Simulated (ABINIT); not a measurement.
CdTe, 4 atoms in the cell. The structure is hexagonal, space group P6_3mc (No. 186). Conventional cell: a = 4.633 Å, b = 4.633 Å, c = 7.602 Å, α = 90.00°, β = 90.00°, γ = 120.00°. Te (site symmetry 3m) is surrounded by 4 Cd at 2.84 to 2.85 Å. Cd (site symmetry 3m) is surrounded by 4 Te at 2.84 to 2.85 Å. Measurements of this composition are mostly on another form, of space group No. 216.

| Quantity | Value |
| --- | --- |
| Program | ABINIT 10.8.3 (patched build) |
| Task | single point |
| Functional | PBE |
| Potentials or basis | JTH PAW PBE v2.0 |
| Cutoff | 599 eV |
| k mesh | 5 × 5 × 3 |
| Occupations | fermi-dirac, width 0.05 eV |
| Spin | no spin polarisation |
| Fine-grid cutoff | 1197.3 eV |

Potentials or basis: JTH PAW PBE v2.0.

The run is started by

```console
$ abinit run.abi > log 2>&1
```

Hardware: 1 thread of Intel(R) Xeon(R) 6975P-C (Granite Rapids), on a shared host.

**Question.** Estimate the wall time of this run.

**Answer.** Run time: 61 s on 1 thread of Intel(R) Xeon(R) 6975P-C (Granite Rapids), with other jobs on the host, peak memory 0.21 GiB. Counts: scf iterations 27, mpi ranks 1, k points 10, bands 22, plane waves 4722.
